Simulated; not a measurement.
## HgSe under changes of volume

One of the cells (24.506 Å³/atom); the others are scaled copies at fixed shape and fractional positions:

```xyz
2
Lattice="0.0000 2.9046 2.9046 2.9046 0.0000 2.9046 2.9046 2.9046 0.0000" Properties=species:S:1:pos:R:3 pbc="T T T"
Hg    0.0000    0.0000    0.0000
Se    2.9046    2.9046    2.9046
```

Measurements of this composition are mostly on another form, of space group No. 216.

* Program: an electronic-structure code
* Functional: LDA
* Potentials or basis: all-electron LAPW, scalar-relativistic
* Cutoff: 216 eV (chosen from the basis error)
* Basis error allowed: 0.001 eV/atom
* k mesh: 8 × 8 × 8
* Occupations: fermi-dirac, width 0.05 eV
* Spin: no spin polarisation

| volume (Å³/atom) | energy over the lowest point (meV/atom) | pressure (GPa) |
| --- | --- | --- |
| 23.035 | 0.00 | -3.0 |
| 23.525 | 11.18 | -4.3 |
| 24.015 | 25.99 | -5.4 |
| 24.506 | 43.96 | -6.3 |
| 24.996 | 64.66 | -7.2 |
| 25.486 | 87.73 | -7.9 |
| 25.976 | ? | ? |

Task: What does the run at 25.976 Å³/atom give?

Result: Energy over the lowest point 112.82 meV/atom; pressure -8.5 GPa.

Worked out: A Birch-Murnaghan fit of order 3 (a polynomial in V^(-2/3)) to the other rows has no minimum within the range. It gives 112.87 meV/atom at 25.976 Å³/atom, against the run's 112.82, and -dE/dV = -8.5 GPa, against -8.5.

Energies are extrapolated to zero smearing.

Run times: 7 timed runs behind this (LDA single point; inputs of 2 atoms) took 8.3 to 14 s of wall time each (median 10 s), on one thread of AMD EPYC 7R43 (Zen 3). Launch command: `dft run input.yaml --threads 1 --pin off --max-ram 3072MiB --backend cpu --events-out ev --progress --plain --runs-dir out`. The hosts were shared with other jobs. The program was a development build.
